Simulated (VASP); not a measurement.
A run of VASP 6.6.1:

File INCAR:

```
  PREC = Accurate
  ENCUT = 520
  EDIFF = 1E-7
  ISMEAR = 0
  SIGMA = 0.1
  LREAL = False
  LASPH = True
  NELM = 100
  ALGO = Normal
  ISIF = 2
  LWAVE = False
  LCHARG = True
  GGA = PS
  LELF = True
  LVHAR = True
  NBANDS = 17
  NELECT = 19.0
```

Contents of KPOINTS:

```
regular mesh
0
Gamma
  4 4 4
```

POSCAR

```
TlBr
1.0
    0.0000000000      3.3420417635      3.3420417635
    3.3420417635      0.0000000000      3.3420417635
    3.3420417635      3.3420417635      0.0000000000
Tl Br
1 1
Direct
    0.0000000000      0.0000000000      0.0000000000
    0.5000000000      0.5000000000      0.5000000000
```

Potentials or basis: VASP PAW PBE potentials, release 64 (Tl_d, Br).

Command:

```console
$ cat potpaw_PBE.64/Tl_d/POTCAR potpaw_PBE.64/Br/POTCAR > POTCAR
$ mpirun -np 1 vasp_std > vasp.out
```

Hardware: 1 thread of Intel(R) Xeon(R) 6975P-C (Granite Rapids), on a shared host.

**Question.** Estimate the wall time of this run.

**Answer.** Wall time 11 s on 1 thread of Intel(R) Xeon(R) 6975P-C (Granite Rapids), on a shared host, peak memory 0.2 GiB. Counts: scf iterations 14, k points 8.
